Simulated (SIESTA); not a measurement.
Runs of SIESTA 5.4.2 on PdPt. The cell holds a slab with vacuum, 6 atoms: a = 2.767 Å, b = 2.767 Å, c = 26.401 Å, α = 90.00°, β = 90.00°, γ = 120.00°. 

```csv
level,U,gap on the mesh (eV),largest force (eV/Å)
PBE+U,"Pd d U = 4 eV, Pt d U = 4 eV",none,0.31
PBE+U,"Pd d U = 2 eV, Pt d U = 2 eV",none,(a)
PBE+U,"Pd d U = 6 eV, Pt d U = 6 eV",none,0.28
PBE,-,none,0.39
```

Alike in all rows: task band structure; potentials or basis PseudoDojo 0.4 standard (PBE files), DZP (energy shift 0.003 Ry; two zetas on semicore shells); no spin polarisation; cell as given; k mesh 11 × 11 × 1; smearing fermi-dirac 0.05 eV; grid cutoff 800 Ry; energy shift 0.003 Ry.

Question: Fill in the values left out.

Answer: (a) 0.35.

Caveats: the basis of atomic orbitals isn't converged, which shifts pressures, moduli and gaps; U without spin polarisation on a metal has little footing (some runs); the U is typed as a test and isn't derived for this compound (some runs).

A k mesh can miss the band edges, and the runs leave out spin-orbit coupling on Pd, Pt.

A gap of «none» marks a metal or a gap under the smearing width.

Not every run made on this cell is shown here.

Wall times with 6 atoms in the input: PBE band structure, 4.8 min; PBE+U band structure (3 runs), 9.6 to 12 min each. They ran on one thread of Arm Neoverse V2. Launch command of the longest: `siesta < PdPt.fdf > PdPt.out 2>&1`. The times give a sense of scale, and aren't a controlled comparison. The hosts were shared with other jobs, which can slow a run.
